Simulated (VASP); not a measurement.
# GaAs (P6_3mc) in VASP: Born charges and dielectric tensor with LDA

Aim: the Born charges and dielectric tensor of GaAs with LDA.

Program: VASP 6.6.1. These are calculated values, not measurements. Logs are shortened: lines on timing, memory, paths and dates and some standing lists are left out, and cuts for length are marked.

**1. The crystal as given**

It takes space group P6_3mc (No. 186, hexagonal). The conventional cell has a = 3.991 Å, b = 3.991 Å, c = 6.580 Å, α = 90.00°, β = 90.00°, γ = 120.00°. Ga (site symmetry 3m) has 4 As at 2.45 to 2.46 Å as nearest neighbours. Around As (site symmetry 3m) lie 4 Ga at 2.45 to 2.46 Å.

Measurements of this composition are mostly on another form, of space group No. 216.

**2. Born charges and dielectric tensor, LDA**

File INCAR:

```
SYSTEM = GaAs
PREC = Accurate
ENCUT = 600
EDIFF = 1E-8
ISMEAR = 0
SIGMA = 0.02
LREAL = .False.
LASPH = .True.
NELM = 100
ALGO = Fast
ISIF = 2
LWAVE = .False.
LCHARG = .False.
LEPSILON = .True.
IBRION = 8
NSW = 1
```

File KPOINTS:

```
regular mesh
0
Gamma
  12 12 6
  0 0 0
```

File POSCAR:

```
GaAs
1.0
    3.9908800000      0.0000000000      0.0000000000
   -1.9954400000      3.4562000000      0.0000000000
    0.0000000000      0.0000000000      6.5797500000
Ga As
2 2
Direct
    0.3333300000      0.6666700000      0.0000100000
    0.6666700000      0.3333300000      0.5000100000
    0.3333300000      0.6666700000      0.3739900000
    0.6666700000      0.3333300000      0.8739900000
```

Potentials or basis: VASP PAW LDA potentials, release 64 (Ga_d, As).

Started as:

```console
$ cat potpaw_LDA.64/Ga_d/POTCAR potpaw_LDA.64/As/POTCAR > POTCAR
$ mpirun -np 1 vasp_std > vasp.out
```

OUTCAR:

```text
SYSTEM = GaAs
   PREC = Accurate
   ENCUT = 600
   EDIFF = 1E-8
   ISMEAR = 0
   LREAL = .False.
   LASPH = .True.
   NELM = 100
   ISIF = 2
   LEPSILON = .True.
   IBRION = 8
   NSW = 1

 ion  position               nearest neighbor table
   1  0.333  0.667  0.000-   4 2.45   4 2.45   4 2.45   3 2.46
   2  0.667  0.333  0.500-   3 2.45   3 2.45   3 2.45   4 2.46
   3  0.333  0.667  0.374-   2 2.45   2 2.45   2 2.45   1 2.46
   4  0.667  0.333  0.874-   1 2.45   1 2.45   1 2.45   2 2.46

  LATTYP: Found a hexagonal cell.
 ALAT       =     3.9908800000
 C/A-ratio  =     1.6486965281

  Lattice vectors:

 A1 = (   3.9908800000,   0.0000000000,   0.0000000000)
 A2 = (  -1.9954400000,   3.4562000000,   0.0000000000)
 A3 = (   0.0000000000,   0.0000000000,   6.5797500000)

Analysis of symmetry for initial positions (statically):
=====================================================================
 Subroutine PRICEL returns:
 Original cell was already a primitive cell.

 Routine SETGRP: Setting up the symmetry group for a
 hexagonal supercell.

 Subroutine GETGRP returns: Found  4 space group operations
 (whereof  2 operations were pure point group operations)
 out of a pool of 24 trial point group operations.

The static configuration has the point symmetry C_1h.
 The point group associated with its full space group is C_2v.

Analysis of symmetry for dynamics (positions and initial velocities):
=====================================================================
 Subroutine PRICEL returns:
 Original cell was already a primitive cell.

 Routine SETGRP: Setting up the symmetry group for a
 hexagonal supercell.

 Subroutine GETGRP returns: Found  4 space group operations
 (whereof  2 operations were pure point group operations)
 out of a pool of 24 trial point group operations.

The dynamic configuration has the point symmetry C_1h.
 The point group associated with its full space group is C_2v.

 Subroutine INISYM returns: Found  4 space group operations
 (whereof  2 operations are pure point group operations),
 and found     1 'primitive' translations

----------------------------------------------------------------------------------------

                                     Primitive cell

  volume of cell :      90.7563

  direct lattice vectors                    reciprocal lattice vectors
     3.990880000  0.000000000  0.000000000     0.250571303  0.144667554  0.000000000
    -1.995440000  3.456200000  0.000000000     0.000000000  0.289335108  0.000000000
     0.000000000  0.000000000  6.579750000     0.000000000  0.000000000  0.151981458

  length of vectors
     3.990880000  3.990877001  6.579750000     0.289334890  0.289335108  0.151981458

  position of ions in fractional coordinates (direct lattice)
     0.333330000  0.666670000  0.000010000
     0.666670000  0.333330000  0.500010000
     0.333330000  0.666670000  0.373990000
     0.666670000  0.333330000  0.873990000

  ion indices of the primitive-cell ions
   primitive index   ion index
                 1           1
                 2           2
                 3           3
                 4           4

----------------------------------------------------------------------------------------

 KPOINTS: regular mesh

Automatic generation of k-mesh.
 Grid dimensions read from file:
 generate k-points for:   12   12    6

 Generating k-lattice:

  Cartesian coordinates                     Fractional coordinates (reciprocal lattice)
     0.020880942  0.012055629  0.000000000     0.083333333  0.000000000  0.000000000
     0.000000000  0.024111259  0.000000000     0.000000000  0.083333333  0.000000000
     0.000000000  0.000000000  0.025330243     0.000000000  0.000000000  0.166666667

  Length of vectors
     0.024111241  0.024111259  0.025330243

  Shift w.r.t. Gamma in fractional coordinates (k-lattice)
[... 748 lines left out ...]

  energy without entropy =       -7.84933690

------------------------ aborting loop because EDIFF is reached ----------------------------------------

--------------------------------------- Ionic step        2  -------------------------------------------

------------------------ aborting loop because EDIFF is reached ----------------------------------------

--------------------------------------- Ionic step        3  -------------------------------------------

------------------------ aborting loop because EDIFF is reached ----------------------------------------

 PIEZOELECTRIC TENSOR FIELD DIRECTION 3  (e Angst)
 -----------------------------------------------------------------------------
     2.42390 -0.00001  0.00000           (  0.02405  0.00000  0.00000)
    -0.00001  2.42389  0.00000           (  0.00000  0.02406  0.00000)
     0.00000  0.00000 -5.68917           (  0.00000  0.00000 -0.04165)

 PIEZOELECTRIC TENSOR FIELD DIRECTION 3  (C/m^2)
 -----------------------------------------------------------------------------
     0.42791 -0.00000  0.00000
    -0.00000  0.42790  0.00000
     0.00000  0.00000 -1.00434

[... ionic steps 4 to 9 ...]

--------------------------------------- Ionic step       10  -------------------------------------------

------------------------ aborting loop because EDIFF is reached ----------------------------------------

[... ionic steps 11 to 11 ...]

--------------------------------------- Ionic step       12  -------------------------------------------

 Free energy of the ion-electron system (eV)
  ---------------------------------------------------
  ---------------------------------------------------
  free energy    TOTEN  =        -0.05590507 eV

  energy without entropy =       -0.05590507

------------------------ aborting loop because EDIFF is reached ----------------------------------------

 INTERNAL STRAIN TENSOR  FOR ION    3  DIRECTION 3   (eV/Angst):
 -----------------------------------------------------------------------------
     3.94837 -0.02807 -0.06740
    -0.02807  3.91595  0.03892
     0.06794 -0.03923 -6.89009

 MACROSCOPIC STATIC DIELECTRIC TENSOR (including local field effects in DFT)
 ------------------------------------------------------
          31.451946     0.000048     0.000000
           0.000048    31.451939     0.000000
           0.000000     0.000000    19.019526
 ------------------------------------------------------

 PIEZOELECTRIC TENSOR (including local field effects)  for field in x, y, z        (e  Angst)
          XX          YY          ZZ          XY          YZ          ZX
  --------------------------------------------------------------------------------
  x     0.00000     0.00000    -0.00000     0.00000    -0.00058     2.92360
  y     0.00000     0.00000     0.00000     0.00000     2.92292    -0.00058
  z     2.42390     2.42389    -5.68917    -0.00001     0.00000     0.00000

 PIEZOELECTRIC TENSOR (including local field effects)  for field in x, y, z        (C/m^2)
          XX          YY          ZZ          XY          YZ          ZX
  --------------------------------------------------------------------------------
  x     0.00000     0.00000    -0.00000     0.00000    -0.00010     0.51612
  y     0.00000     0.00000     0.00000     0.00000     0.51600    -0.00010
  z     0.42791     0.42790    -1.00434    -0.00000     0.00000     0.00000

 BORN EFFECTIVE CHARGES (including local field effects) (in |e|, cummulative output)
 ---------------------------------------------------------------------------------
 ion    1
    1     1.94805    -0.00000     0.00004
    2    -0.00000     1.94805    -0.00002
    3    -0.00004     0.00002     2.23656
 ion    2
    1     1.94805    -0.00000    -0.00004
    2    -0.00000     1.94805     0.00002
    3     0.00004    -0.00002     2.23656
 ion    3
    1    -1.94805     0.00000    -0.00000
    2     0.00000    -1.94805     0.00000
    3    -0.00002     0.00001    -2.23656
 ion    4
    1    -1.94805     0.00000     0.00000
    2     0.00000    -1.94805    -0.00000
    3     0.00002    -0.00001    -2.23656

 INTERNAL STRAIN TENSOR FOR ION    4 for displacements in x,y,z  (eV/Angst):
          X           Y           Z          XY          YZ          ZX
  --------------------------------------------------------------------------------
  x     0.00682    -0.00555     0.00125     5.98321     0.03734     4.52286
  y     6.25748    -6.25820    -0.00072    -0.45712     4.10495    -0.01998
  z     3.94837     3.91595    -6.89009    -0.02807     0.03923     0.06740

 SECOND DERIVATIVES (NOT SYMMETRIZED)
 ------------------------------------
               1X          1Y          1Z          2X          2Y          2Z          3X          3Y          3Z          4X          4Y          4Z
  1X    -8.678858   -0.000786   -0.000869   -0.391475    0.000147    0.000171    0.656472   -0.001018    0.000103    8.413862    0.001658    0.000595
  1Y    -0.000786   -8.679748    0.000502    0.000147   -0.391305   -0.000099   -0.001018    0.655295   -0.000060    0.001658    8.415759   -0.000343
  1Z     0.000581   -0.000335  -10.402296    0.001275   -0.000736    1.525378   -0.001645    0.000950    5.169672   -0.000210    0.000121    3.707246
  2X    -0.391475    0.000147   -0.000171   -8.678858   -0.000786    0.000869    8.413862    0.001658   -0.000595    0.656472   -0.001018   -0.000103
  2Y     0.000147   -0.391305    0.000099   -0.000786   -8.679748   -0.000502    0.001658    8.415759    0.000343   -0.001018    0.655295    0.000060
  2Z    -0.001275    0.000736    1.525378   -0.000581    0.000335  -10.402296    0.000210   -0.000121    3.707246    0.001645   -0.000950    5.169672
  3X     0.652904   -0.000302    0.000089    8.408663    0.000830   -0.000873   -9.045076   -0.001740    0.000707   -0.016490    0.001213    0.000077
  3Y    -0.000302    0.652553   -0.000052    0.000830    8.409604    0.000504   -0.001740   -9.047068   -0.000408    0.001213   -0.015090   -0.000044
  3Z     0.000870   -0.000502    5.143257    0.000329   -0.000190    3.748823   -0.000680    0.000393  -10.876895   -0.000519    0.000300    1.984815
  4X     8.408663    0.000830    0.000873    0.652904   -0.000302   -0.000089   -0.016490    0.001213   -0.000077   -9.045076   -0.001740   -0.000707
  4Y     0.000830    8.409604   -0.000504   -0.000302    0.652553    0.000052    0.001213   -0.015090    0.000044   -0.001740   -9.047068    0.000408
  4Z    -0.000329    0.000190    3.748823   -0.000870    0.000502    5.143257    0.000519   -0.000300    1.984815    0.000680   -0.000393  -10.876895

 Eigenvectors and eigenvalues of the dynamical matrix
 ----------------------------------------------------

   1 f  =    7.833289 THz    49.218005 2PiTHz  261.290388 cm-1    32.395865 meV
             X         Y         Z           dx          dy          dz
     -0.000020  2.304145  0.000066     0.257092    0.439332   -0.000000
      1.995460  1.152055  3.289941     0.257092    0.439332    0.000000
     -0.000020  2.304145  2.460761    -0.247889   -0.423606   -0.000000
      1.995460  1.152055  5.750636    -0.247889   -0.423606    0.000000
[... 71 lines left out ...]
  12 f/i=    0.003407 THz     0.021405 2PiTHz    0.113633 cm-1     0.014089 meV
             X         Y         Z           dx          dy          dz
     -0.000020  2.304145  0.000066     0.000184   -0.000106    0.491149
      1.995460  1.152055  3.289941    -0.000184    0.000106    0.491149
     -0.000020  2.304145  2.460761    -0.000209    0.000121    0.508697
      1.995460  1.152055  5.750636     0.000209   -0.000121    0.508697

--------------------------------------------------------------------------------------------------------

 MACROSCOPIC STATIC DIELECTRIC TENSOR IONIC CONTRIBUTION
 ------------------------------------------------------
           1.669194    -0.000112    -0.000000
          -0.000112     1.669061     0.000000
          -0.000000     0.000000     2.245153
 ------------------------------------------------------

 ELASTIC MODULI CONTR FROM IONIC RELAXATION (kBar)
 Direction    XX          YY          ZZ          XY          YZ          ZX
 --------------------------------------------------------------------------------
 XX        -215.7291     92.8538    107.6760     11.3218     -0.0000     -0.0000
 YY          92.8538   -215.6447    107.5319    -11.2495      0.0000      0.0000
 ZZ         107.6760    107.5319   -188.5259     -0.1246      0.0000     -0.0000
 XY          11.3218    -11.2495     -0.1246   -141.8931     -0.0000     -0.0000
 YZ           0.0000      0.0000      0.0000     -0.0000    -65.6987     -0.3707
 ZX          -0.0000      0.0000     -0.0000      0.0000     -0.3707    -77.8452
 --------------------------------------------------------------------------------

 PIEZOELECTRIC TENSOR IONIC CONTR  for field in x, y, z        (C/m^2)
          XX          YY          ZZ          XY          YZ          ZX
  --------------------------------------------------------------------------------
  x    -0.00000     0.00000    -0.00000    -0.00000    -0.00255    -0.33916
  y    -0.00000     0.00000     0.00000    -0.00000    -0.31155     0.00107
  z    -0.34955    -0.34927     0.61218     0.00024    -0.00000     0.00000
```

Wall time 1.8 h (1 thread of Intel Xeon Platinum 8488C (Sapphire Rapids), shared host); peak memory 2.2 GiB.

Results:

| Property | Result |
| --- | --- |
| Band gap on the k mesh | 0.30 eV, direct |
| Electronic dielectric tensor (diagonal) | 31.45, 31.45, 19.02 |
| Born charges (mean of the diagonal) | Ga +2.04; As -2.04 e |
| Highest phonon frequency at Γ, LO-TO splitting left out | 261 cm⁻¹ |

Levels at points of the mesh, in eV from the valence-band top:
```csv
k point,band 16,band 17,band 18,band 19,band 20,band 21
"(0.00, 0.00, 0.00)",-0.19,0.00,0.00,0.30,0.58,3.42
"(0.50, 0.00, 0.00)",-2.74,-2.46,-1.23,1.20,2.18,3.69
"(0.50, 0.50, 0.00)",-2.74,-2.46,-1.23,1.20,2.18,3.69
"(0.00, 0.00, 0.50)",-0.72,-0.72,-0.72,1.31,1.31,4.24
"(0.50, 0.00, 0.50)",-2.23,-2.11,-2.11,1.16,1.16,2.83
"(0.50, 0.50, 0.50)",-2.23,-2.11,-2.11,1.16,1.16,2.83
```

Phonon frequencies in cm⁻¹ (negative: imaginary):
```csv
q point,frequencies
"(0.000, 0.000, 0.000)",0 0 0 58 58 203 228 248 249 259 261 261
```

Electronic dielectric tensor:
```
31.45  0.00  0.00
 0.00 31.45  0.00
 0.00  0.00 19.02
```

Born effective charge tensors (e):
atom 1, Ga
```
1.95 0.00 0.00
0.00 1.95 0.00
0.00 0.00 2.24
```
atom 2, Ga
```
1.95 0.00 0.00
0.00 1.95 0.00
0.00 0.00 2.24
```
atom 3, As
```
-1.95  0.00  0.00
 0.00 -1.95  0.00
 0.00  0.00 -2.24
```
atom 4, As
```
-1.95  0.00  0.00
 0.00 -1.95  0.00
 0.00  0.00 -2.24
```

Caveat: the gap is small at this level, which inflates the dielectric constant.
